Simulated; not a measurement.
A crystal relaxed with r2SCAN in a plane-wave code has space group P-4m2 (No. 115) and a = 7.763 Å, c = 5.489 Å.

```
atom  site       x       y       z
  Ta    1b  0.5000  0.5000  0.0000
  Nb    1a  0.0000  0.0000  0.0000
  Cu    4h  0.2495  0.7505  0.0000
  Cu    1d  0.0000  0.0000  0.5000
  Cu    1c  0.5000  0.5000  0.5000
  Xx    4k  0.5000  0.2574  0.7575
  Xx    4j  0.0000  0.7570  0.7569
```

With r2SCAN the valence top lies at Z and the conduction bottom at M, 1.87 eV higher; the smallest vertical gap, at Z, is 1.93 eV. HSE06 gives an indirect gap of 2.69 eV, from Z to M; the least direct gap is 2.74 eV at Z. With PBE the valence top lies at Z and the conduction bottom at M, 1.72 eV higher; the smallest vertical gap, at Z, is 1.77 eV. Meshes: r2SCAN 4×4×6, HSE06 2×2×4, PBE 4×4×6. r2SCAN's ε∞ is 6.0 in all directions.

Question: Which element is Xx?
A. Se
B. S
C. O
D. Te

Answer: B. Xx is S: TaNbCu6S8 (P-4m2) from a database of computed structures. Around Ta lie 4 S at 2.31 Å; around Nb lie 4 S at 2.31 Å and 6 Cu at 2.74 Å; around Cu lie 4 S at 2.35–2.36 Å and 1 Nb at 2.74 Å; around Cu lie 4 S at 2.36 Å and 2 Nb at 2.74 Å; around Cu lie 4 S at 2.35 Å; around S lie 1 Ta at 2.31 Å and 3 Cu at 2.35–2.36 Å; around S lie 1 Nb at 2.31 Å and 3 Cu at 2.35–2.36 Å.

The values are computed, spin-unpolarised, and not measurements.

No spin-orbit coupling is included; it can move band edges with weight on the heavy atoms by tenths of an eV.

The meshes of the hybrids are coarse, so their gaps aren't converged to the digits shown.

For a response run the program warns that the ground state's bands aren't all converged, so ε∞ carries an extra error.

Run times: 7 timed runs behind this (inputs of 16 atoms) needed 23 s to 6 min of wall time each (median 50 s), on one NVIDIA H100 GPU, with 2 threads of AMD EPYC 7R13 (Zen 3). Among them: PBE relaxation, 23 s; PBE band structure, 25 s; r2SCAN single point, 27 s; r2SCAN relaxation, 50 s; HSE06 single point, 3.2 min. Each time covers all that its run computed. The hosts were shared with other jobs. The program was a development build.
